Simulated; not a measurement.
The following input was run with an electronic-structure code.

```yaml
crystal:
  lattice:
    - [3.4692378022, 0.0, 0.0]
    - [-1.7346189011, 3.0044480685, 0.0]
    - [0.0, 0.0, 3.5107106594]
  atoms:
    - { symbol: Hf, position: [0.0, 0.0, 0.0] }
    - { symbol: S, position: [0.6666666667, 0.3333333333, 0.5] }
basis:
  ecutwfc: 420
kpoints:
  mp_grid: { grid: [12, 12, 12] }
hamiltonian:
  xc: pbe
scf:
  occupations: { method: gaussian, width: 0.1 }
output:
  forces: true
  stress: true
  eigenvalues: true
relax:
  adjacent_minimum: "off"
  f_tol: 0.01
  max_steps: 30
  cell: { stress_tol: 0.1, fix: [volume] }
```

Launched with
```bash
dft run input.yaml --threads 1 --pin off --max-ram 2560MiB --backend cpu --events-out ev --progress --plain --runs-dir out
```

Theory: DFT PBE, scalar-relativistic, plane waves, PAW.

Part of what the program printed, abridged (iterations and final results):

```
SCF iter   1: F=—  HF=-16626.363777 eV  |F-HF|=—  |Δ(HF+E_count)|=         —  Δρ=4.97e-3  dr2=1.10e-2  ethr=1.77e-3  ⟨swp⟩=5.0  Hψ=11354  notcnv=0
SCF iter   2: F=—  HF=-16626.362696 eV  |F-HF|=—  |Δ(HF+E_count)|=   1.08e-3  Δρ=3.18e-3  dr2=5.09e-3  ethr=3.44e-5  ⟨swp⟩=1.3  Hψ=3763  notcnv=0
SCF iter   3: F=—  HF=-16626.362411 eV  |F-HF|=—  |Δ(HF+E_count)|=   2.85e-4  Δρ=1.52e-3  dr2=1.37e-3  ethr=1.59e-5  ⟨swp⟩=2.0  Hψ=4267  notcnv=0
SCF iter   4: F=—  HF=-16626.361718 eV  |F-HF|=—  |Δ(HF+E_count)|=   6.94e-4  Δρ=3.13e-4  dr2=1.53e-5  ethr=4.28e-6  ⟨swp⟩=2.0  Hψ=4646  notcnv=0
SCF iter   5: F=—  HF=-16626.361749 eV  |F-HF|=—  |Δ(HF+E_count)|=   3.17e-5  Δρ=8.89e-5  dr2=2.23e-6  ethr=4.77e-8  ⟨swp⟩=2.0  Hψ=4803  notcnv=0
SCF iter   6: F=—  HF=-16626.361749 eV  |F-HF|=—  |Δ(HF+E_count)|=   5.33e-7  Δρ=2.25e-5  dr2=2.03e-7  ethr=6.97e-9  ⟨swp⟩=2.0  Hψ=4659  notcnv=0
SCF iter   7: F=-16626.361749 eV  HF=-16626.361749 eV  |F-HF|=8.17e-8  |Δ(HF+E_count)|=   2.89e-8  Δρ=1.17e-5  dr2=7.78e-8  ethr=3.13e-10  ⟨swp⟩=5.2  Hψ=10660  notcnv=0
SCF 1 converged in 7 iterations: F = -16626.361749 eV  dr2 = 7.78e-8
relax step   1: F+E_penalty+E_count = -16626.36174882 eV  Δ(F+E_penalty+E_count) = +0.000e0 eV  max|allowed force component| = 5.065e-17 eV/Å  Δτ_max = 0.0000 Å  P = -7.710 GPa  Ω = 36.593 Å³  fix = [volume]  reactions: volume -7.710 GPa (7 SCF iters, dr2 threshold 1.00e-7 eV, accepted)
Initial density: handed on by an earlier stage of this run
Initial wavefunctions: those handed on with the density
SCF iter   1: F=—  HF=-16626.361799 eV  |F-HF|=—  |Δ(HF+E_count)|=         —  Δρ=4.78e-4  dr2=1.12e-4  ethr=3.47e-7  ⟨swp⟩=2.5  Hψ=14258  notcnv=0
SCF iter   2: F=—  HF=-16626.361781 eV  |F-HF|=—  |Δ(HF+E_count)|=   1.83e-5  Δρ=1.61e-4  dr2=5.76e-6  ethr=3.47e-7  ⟨swp⟩=2.1  Hψ=3460  notcnv=0
SCF iter   3: F=—  HF=-16626.361780 eV  |F-HF|=—  |Δ(HF+E_count)|=   1.22e-6  Δρ=5.05e-5  dr2=5.55e-7  ethr=1.80e-8  ⟨swp⟩=2.0  Hψ=4605  notcnv=0
SCF iter   4: F=-16626.361780 eV  HF=-16626.361780 eV  |F-HF|=3.81e-8  |Δ(HF+E_count)|=   2.59e-7  Δρ=2.89e-5  dr2=8.81e-8  ethr=5.73e-10  ⟨swp⟩=5.8  Hψ=12397  notcnv=0
SCF 2 converged in 4 iterations: F = -16626.361780 eV  dr2 = 8.81e-8
relax step   2: F+E_penalty+E_count = -16626.36177957 eV  Δ(F+E_penalty+E_count) = -3.075e-5 eV  max|allowed force component| = 3.701e-17 eV/Å  Δτ_max = 0.0000 Å  P = -7.661 GPa  Ω = 36.593 Å³  energy of the carried Pulay correction = +1.529e-6 eV  fix = [volume]  reactions: volume -7.661 GPa (4 SCF iters, dr2 threshold 1.83e-7 eV, accepted)
SCF iter   1: F=—  HF=-16626.361831 eV  |F-HF|=—  |Δ(HF+E_count)|=         —  Δρ=2.05e-4  dr2=2.32e-5  ethr=7.29e-8  ⟨swp⟩=2.4  Hψ=14019  notcnv=0
SCF iter   2: F=—  HF=-16626.361844 eV  |F-HF|=—  |Δ(HF+E_count)|=   1.22e-5  Δρ=6.15e-5  dr2=1.10e-6  ethr=7.26e-8  ⟨swp⟩=2.0  Hψ=3609  notcnv=0
SCF iter   3: F=—  HF=-16626.361843 eV  |F-HF|=—  |Δ(HF+E_count)|=   3.21e-7  Δρ=2.01e-5  dr2=1.21e-7  ethr=4.01e-10  ⟨swp⟩=6.0  Hψ=12875  notcnv=0
SCF iter   4: F=-16626.361843 eV  HF=-16626.361843 eV  |F-HF|=4.27e-9  |Δ(HF+E_count)|=   6.12e-8  Δρ=1.12e-5  dr2=1.28e-8  ethr=3.78e-10  ⟨swp⟩=4.2  Hψ=9384  notcnv=0
SCF 3 converged in 4 iterations: F = -16626.361843 eV  dr2 = 1.28e-8
relax step   3: F+E_penalty+E_count = -16626.36184324 eV  Δ(F+E_penalty+E_count) = -6.366e-5 eV  max|allowed force component| = 8.789e-17 eV/Å  Δτ_max = 0.0000 Å  P = -7.684 GPa  Ω = 36.593 Å³  energy of the carried Pulay correction = +8.326e-7 eV  fix = [volume]  reactions: volume -7.684 GPa (4 SCF iters, dr2 threshold 1.28e-7 eV, accepted)
Initial wavefunctions: pseudopotential atomic-orbital guess (no wavefunctions were taken with the density)
SCF iter   1: F=—  HF=-16626.361822 eV  |F-HF|=—  |Δ(HF+E_count)|=         —  Δρ=1.14e-5  dr2=1.32e-8  ethr=2.01e-8  ⟨swp⟩=3.3  Hψ=19519  notcnv=0
SCF iter   2: F=—  HF=-16626.361843 eV  |F-HF|=—  |Δ(HF+E_count)|=   2.17e-5  Δρ=5.49e-6  dr2=3.37e-9  ethr=4.12e-11  ⟨swp⟩=2.1  Hψ=4828  notcnv=0
SCF iter   3: F=—  HF=-16626.361843 eV  |F-HF|=—  |Δ(HF+E_count)|=   1.98e-9  Δρ=2.22e-6  dr2=1.52e-9  ethr=1.05e-11  ⟨swp⟩=2.0  Hψ=4260  notcnv=0
SCF iter   4: F=-16626.361843 eV  HF=-16626.361843 eV  |F-HF|=3.64e-12  |Δ(HF+E_count)|=  1.93e-10  Δρ=3.14e-7  dr2=2.82e-11  ethr=1.00e-12  ⟨swp⟩=3.6  Hψ=11864  notcnv=0
SCF 4 converged in 4 iterations: F = -16626.361843 eV  dr2 = 2.82e-11
SCF converged after 4 iterations
Free energy (F): -16626.361843 eV
Harris-Foulkes:  -16626.361843 eV  (|F-HF|=3.64e-12)
Internal energy: -16626.361277 eV  (E = F + TS)
E sigma→0 (E₀):  -16626.361560 eV
Entropy (-TS):   -0.000566 eV (-0.283 meV/atom)
Fermi energy:    17.274904 eV
--- Per-component energies (eV) ---
  E_band       = -8.399260
  E_kinetic    = 529.902177
  E_local      = -5852.098072  (includes V_loc(G=0)·N_el)
  E_nonlocal   = -1217.147133
  E_hartree    = 2731.501369
  E_xc         = -397.254186
  E_vxc        = -354.111547  (∫ρ·V_xc dr)
  E_paw        = -7526.224418  (= ΣΔE_a)
  E_vpaw       = 1422.052680  (= ΣTr[D̂ρ^β])
  E_aug_tail   = 0.000000  (compensation charges beyond the density's cutoff)
  E_ewald      = -4895.041014
  E_smearing   = -0.000566  (= −TS)
--- Forces (eV/Å), atoms counted from 1 ---
  atom   1  Hf     0.00000000     0.00000000     0.00000000
  atom   2  S      0.00000000     0.00000000     0.00000000
--- Stress (GPa, compression-positive) ---
       -7.683128       0.000000       0.000000
        0.000000      -7.683128       0.000000
        0.000000       0.000000      -7.685735
  P = ⅓ Tr σ = -7.6840 GPa (-76.840 kbar)
--- Band table (eV; the first three rows and the last of 133) ---
  k-point 0: bands = ["-45.6337", "-14.3603", "-14.1361", "-14.1361", "1.2701", "4.3840", "4.3840", "4.3849", "4.3855", "4.3855", "4.4288", "4.4579", "13.2741", "13.2741", "13.4132", "14.3507", "18.2516", "19.5827", "19.5827", "19.8988"]
  k-point 1: bands = ["-45.6333", "-14.3748", "-14.1350", "-14.1350", "1.3432", "4.3834", "4.3834", "4.3837", "4.3864", "4.3864", "4.4285", "4.4579", "12.6558", "13.3051", "13.3051", "15.0226", "18.4722", "18.8832", "18.8832", "20.5110"]
  k-point 2: bands = ["-45.6323", "-14.4144", "-14.1317", "-14.1317", "1.5510", "4.3809", "4.3814", "4.3814", "4.3893", "4.3893", "4.4276", "4.4579", "11.5523", "13.3891", "13.3891", "15.9521", "18.1546", "18.1546", "19.0395", "20.8057"]
  k-point 132: bands = ["-45.6150", "-14.4932", "-14.3142", "-14.2905", "2.8778", "4.3871", "4.3888", "4.3920", "4.3923", "4.4248", "4.4460", "4.4760", "10.3446", "10.8361", "12.1552", "16.8929", "19.3798", "20.5887", "21.0400", "22.3020"]
--- Relaxed structure (3 steps of the walk, 3 accepted, 1 SCFs on fresh bases) ---
  F+E_penalty+E_count = -16626.36184344 eV   max|allowed force component| = 5.551e-17 eV/Å   (the final SCF, on the basis selected at the relaxed cell)
  cell:  # Å, volume = 36.5926 Å³
    - [3.47271190, 0.0, 0.0]
    - [-1.73635595, 3.00745672, 0.0]
    - [0.0, 0.0, 3.50368993]
  atoms:
    - { symbol: Hf, position: [0.0, 0.0, 0.0] }
    - { symbol: S, position: [0.66666666, 0.33333333, 0.5] }
```

The relaxation met its thresholds.

Time: 36 s on 1 thread of Intel(R) Xeon(R) Processor @ 2.70GHz (shared host), peak memory 0.44 GiB.

Spin–orbit coupling is left out, which can shift energies with elements as heavy as these.